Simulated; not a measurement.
**What a change of settings does to a run on GaNi**

Structure from Materials Project entry mp-1941 (possibly hypothetical), not relaxed further. The listed cell was then made from it by scaling, straining or moving an atom.

First run: DFT, PBE, all-electron PAW with datasets made for the crystal, scalar-relativistic.

Command: `dft run input.yaml --threads 1 --pin off --max-ram 2048MiB --backend cpu --events-out ev --progress --plain --runs-dir out` The run took 16 s on 1 thread of Arm Neoverse V1 (shared host).

```yaml
crystal:
  lattice:
    - [2.8193380994, 0.0, 0.0]
    - [0.0, 2.8193380994, 0.0]
    - [0.0, 0.0, 2.8193380994]
  atoms:
    - { symbol: Ga, position: [0.0, 0.0, 0.0] }
    - { symbol: Ni, position: [0.5, 0.5, 0.5] }
kpoints:
  mp_grid: { grid: [14, 14, 14] }
scf:
  occupations: { method: fermi_dirac, width: 0.05 }
hamiltonian:
  xc: pbe
  pseudopotentials: { kind: all_electron, datasets: crystal }
output:
  forces: true
  stress: true
  eigenvalues: true
  efg: { contact_densities: true }
```

Result: converged; pressure 20.4 GPa; 10 SCF iterations.

Spin polarisation is left out, and whether a magnetic state lies lower isn't shown here.

The input is then changed:

```diff
@@ -5,10 +5,10 @@
     - [0.0, 0.0, 2.8193380994]
   atoms:
-    - { symbol: Ga, position: [0.0, 0.0, 0.0] }
-    - { symbol: Ni, position: [0.5, 0.5, 0.5] }
+    - { symbol: Ga, position: [0.0, 0.0, 0.0], spin: 1.0 }
+    - { symbol: Ni, position: [0.5, 0.5, 0.5], spin: -0.5 }
 kpoints:
   mp_grid: { grid: [14, 14, 14] }
 scf:
-  occupations: { method: fermi_dirac, width: 0.05 }
+  occupations: { method: tetrahedron }
 hamiltonian:
   xc: pbe
@@ -19,3 +19,5 @@
   eigenvalues: true
   efg: { contact_densities: true }
+magnetization:
+  spin_polarized: true
```

(1) What does the second run give?

## Answers

(1) It converged; pressure 20.3 GPa; moment 0.00 μB; 9 SCF iterations.
